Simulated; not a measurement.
Sensitivity of the gradients in Na3VSO3 to the input

This input was run with an electronic-structure code:

```yaml
crystal:
  lattice:
    - [4.3323993442, 2.5013119276, 4.1254943605]
    - [-4.3323993442, 2.5013119276, 4.1254943605]
    - [0.0, -5.0026238552, 4.1254943605]
  atoms:
    - { symbol: Na, position: [0.706525, 0.39736, 0.093784] }
    - { symbol: Na, position: [0.593784, 0.89736, 0.206525] }
    - { symbol: Na, position: [0.206525, 0.593784, 0.89736] }
    - { symbol: Na, position: [0.39736, 0.093784, 0.706525] }
    - { symbol: Na, position: [0.093784, 0.706525, 0.39736] }
    - { symbol: Na, position: [0.89736, 0.206525, 0.593784] }
    - { symbol: V, position: [0.681629, 0.681629, 0.681629] }
    - { symbol: V, position: [0.181629, 0.181629, 0.181629] }
    - { symbol: S, position: [0.499859, 0.499859, 0.499859] }
    - { symbol: S, position: [0.999859, 0.999859, 0.999859] }
    - { symbol: O, position: [0.537304, 0.721574, 0.916155] }
    - { symbol: O, position: [0.721574, 0.916155, 0.537304] }
    - { symbol: O, position: [0.916155, 0.537304, 0.721574] }
    - { symbol: O, position: [0.221574, 0.037304, 0.416155] }
    - { symbol: O, position: [0.416155, 0.221574, 0.037304] }
    - { symbol: O, position: [0.037304, 0.416155, 0.221574] }
kpoints:
  mp_grid: { grid: [4, 4, 4] }
scf:
  occupations: { method: fermi_dirac, width: 0.02 }
  eigensolver: { kind: davidson }
  mixing: { preconditioner: resta }
hamiltonian:
  xc: pbe
  pseudopotentials: { kind: paw }
output:
  forces: true
  stress: true
  populations: true
  efg:
    quadrupole_moments_barn: { Na: 0.104, V: -0.052, S: -0.0694, O: -0.02558 }
    contact_densities: true
basis:
  precision: f64
```

It converged. Of its output the block on the nuclei alone is shown, without the SCF iterations, energies, forces and stress (one atom of each set):

```
--- PAW observables at the nuclei: V_zz in 10²¹ V/m², potentials from the cell's mean, atoms counted from 1 ---
  atom   1  Na V_zz =    -1.131430   η = 0.1438   by run symmetry: allowed   C_q = -2.8452 MHz
            electrostatic potential = -976.352091 V   contact ρ = 5904.270492 e/Å³
  atom   7  V  V_zz =    +4.382065   η = 0.0000   by run symmetry: allowed   C_q = -5.5098 MHz
            electrostatic potential = -2684.130111 V   contact ρ = 66018.950639 e/Å³
  atom   9  S  V_zz =    +4.502183   η = 0.0000   by run symmetry: allowed   C_q = -7.5550 MHz
            electrostatic potential = -1630.575810 V   contact ρ = 19766.105878 e/Å³
  atom  11  O  V_zz =    -1.447824   η = 0.7126   by run symmetry: allowed   C_q = +0.8955 MHz
            electrostatic potential = -618.754981 V   contact ρ = 2158.914284 e/Å³
```

Q: Can these gradients be trusted, and how do they compare with a run on standard settings?

A: They agree with the standard run. Against the standard input the change is `scf.eigensolver.kind`: not typed → davidson; `basis.precision`: not typed → f64; `scf.mixing.preconditioner`: not typed → resta. A site carries the number of its first atom; V_zz in 10²¹ V/m².

```
site  atom  V_zz standard  η standard  V_zz here  η here
  Na     1          -1.13        0.14      -1.13    0.14
   V     7           4.38        0.00       4.38    0.00
   S     9           4.50        0.00       4.50    0.00
   O    11          -1.45        0.71      -1.45    0.71
```

All printed values agree. SCF iterations: 8 and 8.

On the reference run: The largest force is 0.8 eV/Å, so the atoms aren't at the calculated equilibrium and relaxing them would move these values.

Cost: of two timed runs behind this (inputs of 16 atoms), the shorter took 38 s of wall time and the longer 60 s, on one thread of Arm Neoverse V1. Launch command: `dft run input.yaml --threads 1 --pin off --max-ram 2560MiB --backend cpu --events-out ev --progress --plain --runs-dir out`. The hosts were shared, and the program was a development build.
